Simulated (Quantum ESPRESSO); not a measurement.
MgZnO2 under changes of volume

One of the cells (12.324 Å³/atom); the others are scaled copies at fixed shape and fractional positions:

```xyz
4
Lattice="3.3057 0.0000 0.0000 -1.6529 2.8628 0.0000 0.0000 0.0000 5.2091" Properties=species:S:1:pos:R:3 pbc="T T T"
Zn    1.6529    0.9543    0.0166
Mg    0.0000    1.9085    2.5876
O     1.6529    0.9543    2.0281
O     0.0000    1.9085    4.5982
```

The cell comes from a database or a generator and needn't be the stable form of this composition.

```yaml
Program: Quantum ESPRESSO 7.5
Functional: LDA
Potentials_or_basis: GBRV 1.5 LDA
Cutoff: 762 eV
Density_cutoff: 6095 eV
k_mesh: 9 × 9 × 5
Occupations: fermi-dirac, width 0.05 eV
Spin: no spin polarisation
```

```csv
volume (Å³/atom),energy over the lowest point (meV/atom),pressure (GPa),gap on the mesh (eV)
11.585,0.00,-1.9,1.81
11.831,4.83,-4.7,1.76
12.078,?,?,?
12.324,26.12,-9.4,1.66
12.571,41.80,-11.3,1.61
12.817,60.32,-13.1,1.56
13.064,81.40,-14.7,1.51
```

**Question.** What does the run at 12.078 Å³/atom give?

**Answer.** Energy over the lowest point 13.68 meV/atom; pressure -7.2 GPa; gap on the mesh 1.71 eV.

Worked out: A Birch-Murnaghan fit of order 3 (a polynomial in V^(-2/3)) to the other rows has its minimum at 11.44 Å³/atom, just outside them, with B0 = V·E''(V) = 145 GPa and B' = 4.3 at fixed shape and positions, which overstates the stiffness. It gives 13.70 meV/atom at 12.078 Å³/atom, against the run's 13.68, and -dE/dV = -7.0 GPa, against -7.2. A straight line through the other rows of the gap, of slope -2.49 eV per unit of ln V (its deformation potential), gives 1.71 eV, against the run's 1.71.

Energies are extrapolated to zero smearing.

Timing: 7 timed runs behind this (LDA single point; inputs of 4 atoms) needed 35 to 46 s of wall time each (median 41 s), on 2 MPI ranks of AMD EPYC 7R43 (Zen 3). Launch command: `OMP_NUM_THREADS=1 mpirun -n 2 pw.x -nk 2 -in pw.in > pw.out`. The hosts were shared with other jobs.
